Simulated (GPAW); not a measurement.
Runs of GPAW 26.7.0 on GaN. Symmetry: Fm-3m, No. 225, cubic system. The conventional cell has a = 4.270 Å, b = 4.270 Å, c = 4.270 Å, α = 90.00°, β = 90.00°, γ = 90.00°. Around Ga (site symmetry m-3m) lie 6 N at 2.14 Å. N (site symmetry m-3m) is surrounded by 6 Ga at 2.14 Å. Measurements of this composition are mostly on another form, of space group No. 186.

```tsv
level	exact-exchange share	gap on the mesh (eV)
PBEh(alpha)	0.5	4.51
PBEh(alpha)	0.1	1.25
PBEh(alpha)	0.2	(a)
PBE0	0.25	2.42
```

Alike in all rows: task single point; potentials or basis GPAW PAW data sets (gpaw-data 1.2.1), pw; no spin polarisation; cell as given; k mesh 4 × 4 × 4; cutoff (eV) 600; smearing fermi-dirac 0.05 eV; the mesh is coarse, so values aren't converged.

Fill in the values left out.

(a) 2.02.

Caveats: all runs use coarse meshes; exact exchange converges slowly with the k mesh, and this mesh is small.

A k mesh can miss the band edges, and the runs leave out spin-orbit coupling on Ga.

Wall time of the runs with 2 atoms in the input: PBE0 single point, 2.5 min; PBEh(alpha) single point (3 runs), 2.4 to 3.2 min each. They ran on 4 MPI ranks of AMD EPYC 7R43 (Zen 3). This isn't a like-for-like benchmark. The hosts were shared, so the times are rough.
